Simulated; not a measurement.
**Polymorphs of CdAg**

These are results of an electronic-structure code, DFT r2SCAN, scalar-relativistic, plane waves, PAW, not measurements. All cells share a 500 eV cutoff and Γ-centred k meshes spaced at most 0.3 Å⁻¹ (0.19 for metals, 2π included).

Temperature and zero-point effects are left out. Larger cells and other orderings weren't all tried, so the list isn't exhaustive. For metals, differences of a few meV/atom aren't resolved. No run is spin-polarised.

```json
{"#": "1", "started from": "database cell", "space group": "Pm-3m (No. 221)", "atoms": "2", "V (Å³/atom)": "18.7", "ΔE (meV/atom)": "0", "gap on mesh (eV)": "0.00"}
{"#": "2", "started from": "database cell", "space group": "P-6m2 (No. 187)", "atoms": "2", "V (Å³/atom)": "18.8", "ΔE (meV/atom)": "23", "gap on mesh (eV)": "0.00"}
{"#": "3", "started from": "database cell", "space group": "R-3m (No. 166)", "atoms": "2", "V (Å³/atom)": "18.8", "ΔE (meV/atom)": "26", "gap on mesh (eV)": "0.00"}
{"#": "4", "started from": "rock salt type", "space group": "Fm-3m (No. 225)", "atoms": "2", "V (Å³/atom)": "22.0", "ΔE (meV/atom)": "273", "gap on mesh (eV)": "0.00"}
```

The lowest structure: Space group Pm-3m (No. 221), cubic, a = 3.346 Å. Cd has 8 Ag at 2.90 Å and 6 Cd at 3.35 Å; Ag is coordinated by 8 Cd at 2.90 Å and 6 Ag at 3.35 Å. Its energy against the elements is -0.06 eV/atom. Energies over the elements count from the lowest elemental structures computed at the same level, with no empirical corrections.

Space group Pm-3m (No. 221). a = 3.346 Å, b = 3.346 Å, c = 3.346 Å, α = 90.00°, β = 90.00°, γ = 90.00°
| atom | site | symmetry | x | y | z |
| --- | --- | --- | --- | --- | --- |
| Cd | 1b | m-3m | 0.5000 | 0.5000 | 0.5000 |
| Ag | 1a | m-3m | 0.0000 | 0.0000 | 0.0000 |

The second: Space group P-6m2 (No. 187), hexagonal, a = 3.026 Å, c = 4.748 Å. Cd has 6 Ag at 2.95 Å and 6 Cd at 3.03 Å; Ag is coordinated by 6 Cd at 2.95 Å and 6 Ag at 3.03 Å.

Run times: 10 of the runs behind this needed 5.8 s to 13 min of wall time each (median 58 s), on 1 to 2 threads of various AMD EPYC and Arm Neoverse processors (where recorded). Launch command of the longest: `dft run input.yaml --threads 1 --pin off --max-ram 2560MiB --backend cpu --events-out ev --progress --plain --runs-dir out`. Some hosts were shared, so the times are rough. The program was a development build.
